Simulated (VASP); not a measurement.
# SiO₂: self-consistent run

SiO₂, P1 (no. 1), 9 atoms in the cell. PBE; PAW potentials Si, O (PBE set).

The cell is changed on purpose: last atom moved by 0.08 Å along z, cell strained by -1.0% along z.

What the run is for: forces.

## Input

INCAR:
```
ALGO = Normal
EDIFF = 1E-8
EFERMI = MIDGAP
ENCUT = 840
GGA = PE
GGA_COMPAT = False
ISIF = 2
ISMEAR = 0
KPAR = 8
LASPH = True
LCHARG = False
LREAL = False
LWAVE = False
NBANDS = 58
NELM = 120
PREC = Accurate
SIGMA = 0.03
```

KPOINTS:
```
Automatic mesh
0
Gamma
  8 8 7
  0 0 0
```

POSCAR:
```
SiO2
1.0
    4.9149661767      0.0000000000      0.0000000000
   -2.4574830884      4.2564855678      0.0000000000
    0.0000000000      0.0000000000      5.3769881286
Si O
3 6
Direct
    0.4689114100      0.0000000000      0.3333333300
    0.0000000000      0.4689114100      0.6666666700
    0.5310885900      0.5310885900      0.0000000000
    0.8558288200      0.5866057100      0.8817756900
    0.7307768900      0.1441711800      0.5484423500
    0.4133942900      0.2692231100      0.2151090200
    0.1441711800      0.7307768900      0.4515576500
    0.5866057100      0.8558288200      0.1182243100
    0.2692231100      0.4133942900      0.7996204200
```

Commands:
```
cat potpaw_PBE.64/Si/POTCAR potpaw_PBE.64/O/POTCAR > POTCAR
mpirun -np 8 vasp_std > vasp.out
```

## Result

- Pressure (GPa): 8.70
- Gap on the mesh (eV): 6.023
- Fermi level (eV): 4.152

Levels at the zone centre (eV from the valence top there):

| 1 | 2 | 3 |
|---|---|---|
| -0.038 | 0.000 | 6.295 |

The largest force is 3.465 eV/A.

VASP 6.6.1 took 430 s on 8 cores (Intel Xeon Platinum 8259CL @ 2.50GHz (Skylake/Cascade Lake)), a shared host.
